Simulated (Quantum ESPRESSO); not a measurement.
# BP (F-43m) in Quantum ESPRESSO: single point with PBE

Aim: the single point of BP with PBE.

Everything below comes from runs of Quantum ESPRESSO 7.5. Logs are shortened: lines on timing, memory, paths and dates and some standing lists are left out, and cuts for length are marked.

### 1 The undisturbed crystal

Symmetry: F-43m, No. 216, cubic system. Conventional cell: a = 4.538 Å, b = 4.538 Å, c = 4.538 Å, α = 90.00°, β = 90.00°, γ = 90.00°. P (site symmetry -43m) has 4 B at 1.97 Å as nearest neighbours. B (site symmetry -43m) is surrounded by 4 P at 1.97 Å.

### 2 Single point, PBE (atoms moved at random, drawn with an rms of 0.15 Å)

Contents of pw.in:

```
&CONTROL
  calculation = 'scf'
  prefix = 'pwscf'
  outdir = './tmp'
  pseudo_dir = './pseudo'
  tprnfor = .true.
  tstress = .true.
  disk_io = 'low'
/
&SYSTEM
  ibrav = 0
  nat = 2
  ntyp = 2
  ecutwfc = 76
  nbnd = 9
  occupations = 'smearing'
  smearing = 'fd'
  degauss = 0.00367493
/
&ELECTRONS
  conv_thr = 4d-10
  electron_maxstep = 120
  mixing_beta = 0.5
/
ATOMIC_SPECIES
P     30.9738 P.upf
B     10.8100 B.upf
CELL_PARAMETERS angstrom
   0.0000000000    2.2690000000    2.2690000000
   2.2690000000    0.0000000000    2.2690000000
   2.2690000000    2.2690000000    0.0000000000
ATOMIC_POSITIONS crystal
P      0.7251220000    0.7641060000    0.7311270000
B     -0.0021640000   -0.0549220000    0.0072740000
K_POINTS automatic
6 6 6 0 0 0
```

Contents of scf2.in:

```
&CONTROL
  calculation = 'scf'
  prefix = 'pwscf'
  outdir = './tmp'
  pseudo_dir = './pseudo'
  tprnfor = .true.
  tstress = .true.
  disk_io = 'low'
/
&SYSTEM
  ibrav = 0
  nat = 2
  ntyp = 2
  ecutwfc = 76
  nbnd = 9
  occupations = 'smearing'
  smearing = 'fd'
  degauss = 0.00367493
/
&ELECTRONS
  conv_thr = 1d-11
  electron_maxstep = 120
  mixing_beta = 0.5
  startingpot = 'file'
  startingwfc = 'file'
/
ATOMIC_SPECIES
P     30.9738 P.upf
B     10.8100 B.upf
CELL_PARAMETERS angstrom
   0.0000000000    2.2690000000    2.2690000000
   2.2690000000    0.0000000000    2.2690000000
   2.2690000000    2.2690000000    0.0000000000
ATOMIC_POSITIONS crystal
P      0.7251220000    0.7641060000    0.7311270000
B     -0.0021640000   -0.0549220000    0.0072740000
K_POINTS automatic
6 6 6 0 0 0
```

Potentials or basis: PseudoDojo 0.4 SR PBE stringent.

Run with:

```sh
$ OMP_NUM_THREADS=1 pw.x -in pw.in > pw.out
$ OMP_NUM_THREADS=1 pw.x -in scf2.in > scf2.out
```

pw.out:

```text
This program is part of the open-source Quantum ESPRESSO suite
     for quantum simulation of materials; please cite
         "P. Giannozzi et al., J. Phys.:Condens. Matter 21 395502 (2009);
         "P. Giannozzi et al., J. Phys.:Condens. Matter 29 465901 (2017);
         "P. Giannozzi et al., J. Chem. Phys. 152 154105 (2020);
     in publications or presentations arising from this work. More details at

     G-vector sticks info
     --------------------
     sticks:   dense  smooth     PW     G-vecs:    dense   smooth      PW
     Sum         769     769    241                14163    14163    2421

     Using Slab Decomposition

     bravais-lattice index     =            0
     lattice parameter (alat)  =       6.0638  a.u.
     unit-cell volume          =     157.6631 (a.u.)^3
     number of atoms/cell      =            2
     number of atomic types    =            2
     number of electrons       =         8.00
     number of Kohn-Sham states=            9
     kinetic-energy cutoff     =      76.0000  Ry
     charge density cutoff     =     304.0000  Ry
     scf convergence threshold =      4.0E-10
     mixing beta               =       0.5000
     number of iterations used =            8  plain     mixing
     Exchange-correlation= PBE
                           (   1   4   3   4   0   0   0)

     celldm(1)=   6.063849  celldm(2)=   0.000000  celldm(3)=   0.000000
     celldm(4)=   0.000000  celldm(5)=   0.000000  celldm(6)=   0.000000

     crystal axes: (cart. coord. in units of alat)
               a(1) = (   0.000000   0.707107   0.707107 )
               a(2) = (   0.707107   0.000000   0.707107 )
               a(3) = (   0.707107   0.707107   0.000000 )

     reciprocal axes: (cart. coord. in units 2 pi/alat)
               b(1) = ( -0.707107  0.707107  0.707107 )
               b(2) = (  0.707107 -0.707107  0.707107 )
               b(3) = (  0.707107  0.707107 -0.707107 )

     PseudoPot. # 1 for P  read from file:
     P.upf
     Pseudo is Norm-conserving + core correction, Zval =  5.0
     Generated using ONCVPSP code by D. R. Hamann
     Using radial grid of 1298 points,  6 beta functions with:
                l(1) =   0
                l(2) =   0
                l(3) =   1
                l(4) =   1
                l(5) =   2
                l(6) =   2

     PseudoPot. # 2 for B  read from file:
     B.upf
     Pseudo is Norm-conserving + core correction, Zval =  3.0
     Generated using ONCVPSP code by D. R. Hamann
     Using radial grid of 1534 points,  4 beta functions with:
                l(1) =   0
                l(2) =   0
                l(3) =   1
                l(4) =   1

     atomic species   valence    mass     pseudopotential
     P                 5.00    30.97380     P ( 1.00)
     B                 3.00    10.81000     B ( 1.00)

     No symmetry found

   Cartesian axes

     site n.     atom                  positions (alat units)
         1        P      tau(   1) = (   1.0572894   1.0297235   1.0530432  )
         2        B      tau(   2) = (  -0.0336922   0.0036133  -0.0403659  )

     number of k points=   112  Fermi-Dirac smearing, width (Ry)=  0.0037

     Number of k-points >= 100: set verbosity='high' to print them.

     Dense  grid:    14163 G-vectors     FFT dimensions: (  36,  36,  36)

     Initial potential from superposition of free atoms

     starting charge       7.9996, renormalised to       8.0000
     Starting wfcs are    8 randomized atomic wfcs +    1 random wfcs

     Self-consistent Calculation

     iteration #  1     ecut=    76.00 Ry     beta= 0.50
     Davidson diagonalization with overlap
     ethr =  1.00E-02,  avg # of iterations =  5.8

     total energy              =     -19.75041451 Ry
     estimated scf accuracy    <       0.16178236 Ry

     iteration #  2     ecut=    76.00 Ry     beta= 0.50
     Davidson diagonalization with overlap
     ethr =  2.02E-03,  avg # of iterations =  1.2

     total energy              =     -19.77341748 Ry
     estimated scf accuracy    <       0.01156765 Ry

     iteration #  3     ecut=    76.00 Ry     beta= 0.50
     Davidson diagonalization with overlap
     ethr =  1.45E-04,  avg # of iterations =  3.2

     total energy              =     -19.77413635 Ry
     estimated scf accuracy    <       0.00196017 Ry

     iteration #  4     ecut=    76.00 Ry     beta= 0.50
     Davidson diagonalization with overlap
     ethr =  2.45E-05,  avg # of iterations =  3.3

     total energy              =     -19.77431181 Ry
     estimated scf accuracy    <       0.00003802 Ry

     iteration #  5     ecut=    76.00 Ry     beta= 0.50
     Davidson diagonalization with overlap
     c_bands:  1 eigenvalues not converged
     ethr =  4.75E-07,  avg # of iterations =  4.4

     total energy              =     -19.77432379 Ry
     estimated scf accuracy    <       0.00000909 Ry

     iteration #  6     ecut=    76.00 Ry     beta= 0.50
     Davidson diagonalization with overlap
     ethr =  1.14E-07,  avg # of iterations =  1.1

     total energy              =     -19.77432504 Ry
     estimated scf accuracy    <       0.00000002 Ry

     iteration #  7     ecut=    76.00 Ry     beta= 0.50
     Davidson diagonalization with overlap
     ethr =  2.50E-10,  avg # of iterations =  4.1

     total energy              =     -19.77432509 Ry
     estimated scf accuracy    <       0.00000001 Ry

     iteration #  8     ecut=    76.00 Ry     beta= 0.50
     Davidson diagonalization with overlap
     ethr =  1.46E-10,  avg # of iterations =  1.0

     End of self-consistent calculation

     Number of k-points >= 100: set verbosity='high' to print the bands.

     the Fermi energy is    10.3559 ev

!    total energy              =     -19.77432509 Ry
     estimated scf accuracy    <          3.6E-10 Ry
     smearing contrib. (-TS)   =      -0.00008690 Ry
     internal energy E=F+TS    =     -19.77423819 Ry

     The total energy is F=E-TS. E is the sum of the following terms:
     one-electron contribution =       6.55393210 Ry
     hartree contribution      =       1.26691615 Ry
     xc contribution           =      -6.64607695 Ry
     ewald contribution        =     -20.94900949 Ry

     convergence has been achieved in   8 iterations

     Forces acting on atoms (cartesian axes, Ry/au):

     atom    1 type  1   force =    -0.04608181    0.05870820   -0.05345767
     atom    2 type  2   force =     0.04608181   -0.05870820    0.05345767

     Total force =     0.129830     Total SCF correction =     0.000003

     Computing stress (Cartesian axis) and pressure

          total   stress  (Ry/bohr**3)                   (kbar)     P=       31.70
   0.00022962   0.00022608  -0.00025572           33.78       33.26      -37.62
   0.00022608   0.00020242   0.00018494           33.26       29.78       27.21
  -0.00025572   0.00018494   0.00021448          -37.62       27.21       31.55

=------------------------------------------------------------------------------=
   JOB DONE.
=------------------------------------------------------------------------------=
```

Wall time 36 s (1 thread of Arm Neoverse V1, shared host); peak memory 0.06 GiB.

What came out:

- Free energy: -269.0434 eV
- Pressure: 3.2 GPa
- Largest force: 2.360 eV/Å
- Band gap on the k mesh: none (metal or under the smearing width)

Forces on the atoms (eV/Å):
```
P   -1.185  1.509 -1.374
B    1.185 -1.509  1.374
```

Caveat: the k mesh is coarse (spacing up to 0.40 Å⁻¹), so the values aren't converged.
